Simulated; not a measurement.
Runs of the program on MgSe. The structure is cubic, space group Fm-3m (No. 225). Conventional cell: a = 5.451 Å, b = 5.451 Å, c = 5.451 Å, α = 90.00°, β = 90.00°, γ = 90.00°. Se (site symmetry m-3m) is surrounded by 6 Mg at 2.73 Å. Mg (site symmetry m-3m) is surrounded by 6 Se at 2.73 Å.

| task | level | potentials or basis | spin | k mesh | cutoff (eV) | smearing | basis error allowed | mesh quality | gap on the mesh (eV) | pressure (GPa) |
| --- | --- | --- | --- | --- | --- | --- | --- | --- | --- | --- |
| density of states | BLYP+D3(BJ) | all-electron LAPW, relativistic spinors | SOC, no magnetisation | 6 × 6 × 6 | 192 | gaussian 0.1 eV | 0.001 eV/atom | not flagged | 1.74 | -2.3 |
| single point | PBEsol | all-electron LAPW, scalar-relativistic | off | 8 × 8 × 8 | 192 | gaussian 0.1 eV | 0.001 eV/atom | not flagged | 1.77 | -0.1 |
| elastic constants | PBEsol+D4 | all-electron LAPW, scalar-relativistic | off | 6 × 6 × 6 | 209 | tetrahedron | 0.001 eV/atom | not flagged | 1.77 | -1.3 |
| single point | PBE | all-electron LAPW, scalar-relativistic | off | 4 × 4 × 4 | 174 | fermi-dirac 0.06 eV | 0.002 eV/atom | coarse | (a) | 2.5 |
| single point | PBE | all-electron LAPW, scalar-relativistic | off | 8 × 8 × 8 | 192 | gaussian 0.1 eV | 0.001 eV/atom | not flagged | (b) | 2.0 |
| single point | PBEsol | all-electron LAPW, scalar-relativistic | off | 8 × 8 × 8 | 192 | gaussian 0.02 eV | 0.001 eV/atom | not flagged | 1.77 | -0.1 |

Alike in all rows: cell as given.

**Question.** Estimate the missing entries.

**Answer.** (a) 1.79; (b) 1.82.

Caveats: some runs use coarse meshes; with tetrahedron occupations forces and stress needn't match the slope of the energy (some runs).

A k mesh can miss the band edges, and rows without SOC leave out spin-orbit coupling on Se.

Cost: 6 timed runs behind this (inputs of 2 atoms) took 1.9 to 23 s of wall time each (median 3.7 s), on one thread of Arm Neoverse V2. Among them: PBE single point (2 runs), 1.9 to 3.7 s each; PBEsol single point (2 runs), 3.7 to 3.8 s each; PBEsol+D4 elastic-constant run, 23 s. Launch command: `dft run input.yaml --threads 1 --pin off --max-ram 3072MiB --backend cpu --events-out ev --progress --plain --runs-dir out`. This isn't a like-for-like benchmark. The hosts were shared, and the program was a development build.
